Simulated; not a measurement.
ZrNi, 4 atoms in the cell. The structure is orthorhombic, space group Cmcm (No. 63). The conventional cell has a = 3.268 Å, b = 9.937 Å, c = 4.101 Å, α = 90.00°, β = 90.00°, γ = 90.00°. Zr (site symmetry m2m) is surrounded by 7 Ni at 2.68 to 2.77 Å. Around Ni (site symmetry m2m) lie 2 Ni at 2.62 Å and 7 Zr at 2.68 to 2.77 Å. 

| Item | Value |
| --- | --- |
| Program | unnamed code |
| Task | band structure |
| Functional | r2SCAN |
| Potentials or basis | all-electron LAPW, scalar-relativistic |
| Cutoff | 255 eV (chosen from the basis error) |
| Basis error allowed | 0.002 eV/atom |
| k mesh | 9 × 9 × 7 |
| Occupations | fermi-dirac, width 0.05 eV |
| Spin | collinear spin, ferromagnetic start |
| Starting moments | [0.0, 0.0, 1.0, 1.0] μB |

Potentials or basis: all-electron LAPW, scalar-relativistic.

Launch:

```bash
$ dft run input.yaml --threads 4 --pin off --max-ram 12288MiB --backend cpu --events-out ev --progress --plain --runs-dir out
```

Hardware: 4 threads of Arm Neoverse V1, on a shared host.

Q: Estimate the wall time of this run.

A: Wall time 2 min on 4 threads of Arm Neoverse V1, with other jobs on the host, peak memory 1.5 GiB. Counts: scf iterations 20, plane waves 623, k points 100, bands 59.
